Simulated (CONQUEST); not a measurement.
Runs of CONQUEST 1.3 on CsAu. The structure is cubic, space group Pm-3m (No. 221). Conventional cell: a = 4.258 Å, b = 4.258 Å, c = 4.258 Å, α = 90.00°, β = 90.00°, γ = 90.00°. Au (site symmetry m-3m) is surrounded by 8 Cs at 3.69 Å. Cs (site symmetry m-3m) has 8 Au at 3.69 Å as nearest neighbours. 

```tsv
task	level	potentials or basis	spin	cell	k mesh	smearing	gap on the mesh (eV)	pressure (GPa)
single point	LDA	PseudoDojo NC LDA, SZP, grid cutoff 120 Ha	collinear, ferromagnetic start	volume scaled by 1.04	4 × 4 × 4	fermi-dirac 0.1 eV	(a)	-2.1
single point	revPBE	PseudoDojo NC PBE, DZP, grid cutoff 100 Ha	off	as given	5 × 5 × 5	fermi-dirac 0.1 eV	(b)	2.5
single point	BLYP	PseudoDojo NC PBE, DZ, grid cutoff 100 Ha	off	as given	5 × 5 × 5	methfessel-paxton of order 2 0.2 eV	2.86	4.8
single point	PBEsol	PseudoDojo NC PBEsol, SZP, multi-site functions of range 10 bohr, grid cutoff 80 Ha	off	as given	5 × 5 × 5	fermi-dirac 0.1 eV	2.79	0.1
```

Q: Estimate the missing entries.

A: (a) 0.88; (b) 2.16.

Caveats: spin-orbit coupling is left out, which moves the levels of the heavy elements; the basis of atomic orbitals isn't converged, which shifts pressures, moduli and gaps; the atomic basis is small (some runs); an odd mesh through Γ misses points on the zone boundary, where band edges often lie (some runs); the potentials were made for another functional, which shifts forces and pressure (some runs); multi-site functions contract the basis, which raises the energy a little and makes forces and stress less exact (some runs).

A k mesh can miss the band edges, and the runs leave out spin-orbit coupling on Au, Cs.

Cost: 4 timed runs behind this took 32 to 95 s of wall time each, on one thread of Intel Xeon Platinum 8259CL (Skylake/Cascade Lake). Of these: BLYP single point, 32 s; PBEsol single point, 56 s; revPBE single point, 68 s. Launch command: `Conquest`. The times give a sense of scale, and aren't a controlled comparison. The hosts were shared with other jobs.
